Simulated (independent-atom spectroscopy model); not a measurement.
Calculated with the Sherman equation for a thick sample under monochromatic light: primary fluorescence only, ideal detector. Only a fixed set of main lines is modelled (Kα, Kβ; from Sc Lℓ, Lη, Lα, Lβ1-4,6,15, Lγ1-3; from Gd Mα and Mβ, which are rough), and Siegbahn partners within 80 eV are merged at their weighted mean. Lines under 1 keV or 0.3 % are left out. Conditions: 30 keV photons, incidence 60°, take-off 40° from the surface.

Q: Every element of the compound shows at least one peak. Which elements are present, and in what ratio?

```
energy (keV)  relative intensity
       2.838                0.35
       7.650                 1.3
       8.709                 1.1
       8.847                0.40
       9.048                0.32
      21.020                52.3
      21.177               100.0
      23.809                31.7
      24.299                 5.5
```

A: LuPd₃. Assignments: 2.838 Pd Lα1,2, 7.650 Lu Lα1,2, 8.709 Lu Lβ1, 8.847 Lu Lβ3, 9.048 Lu Lβ2,15, 21.020 Pd Kα2, 21.177 Pd Kα1, 23.809 Pd Kβ1,3, 24.299 Pd Kβ2. In a thick sample the intensity ratios also depend on absorption in the matrix, so the composition follows only by matching a full calculation.
